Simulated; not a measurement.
Space group Pm-3m (No. 221). a = 3.331 Å, b = 3.331 Å, c = 3.331 Å, α = 90.00°, β = 90.00°, γ = 90.00°
```tsv
atom	site	symmetry	x	y	z
Hf	1a	m-3m	0.0000	0.0000	0.0000
Pd	1b	m-3m	0.5000	0.5000	0.5000
```

Equation of state of this HfPd structure (not necessarily the ground state), with shape and atoms relaxed at each volume where symmetry leaves them free. It has no gap at any of these volumes. All numbers below come from DFT PBE, scalar-relativistic, plane waves, PAW.

Plane waves to 420 eV, a k mesh through Γ of 12×12×12 on the computed 2-atom cell and Gaussian smearing (0.10 eV); no spin polarisation.

```json
{"V (Å³/atom)": "16.262", "E − E(largest V) (meV/atom)": "81.27", "P (GPa)": "24.95"}
{"V (Å³/atom)": "16.817", "E − E(largest V) (meV/atom)": "9.06", "P (GPa)": "17.10"}
{"V (Å³/atom)": "17.371", "E − E(largest V) (meV/atom)": "-38.13", "P (GPa)": "10.46"}
{"V (Å³/atom)": "17.926", "E − E(largest V) (meV/atom)": "-64.19", "P (GPa)": "4.81"}
{"V (Å³/atom)": "18.480", "E − E(largest V) (meV/atom)": "-72.28", "P (GPa)": "-0.02"}
{"V (Å³/atom)": "19.034", "E − E(largest V) (meV/atom)": "-64.99", "P (GPa)": "-4.14"}
{"V (Å³/atom)": "19.589", "E − E(largest V) (meV/atom)": "-44.52", "P (GPa)": "-7.66"}
{"V (Å³/atom)": "20.328", "E − E(largest V) (meV/atom)": "0.00", "P (GPa)": "-11.56"}
```

Problem. Fit a third-order Birch–Murnaghan equation to E(V).

Solution. V0 = 18.48 Å³/atom, B0 = 148 GPa, B0' = 4.3.

Spin-orbit coupling is left out, which matters for the bands of heavy elements.

Cost: 8 runs of about 0.8 core-minutes in all, on Intel Xeon Platinum 8375C (Ice Lake) (shared hosts).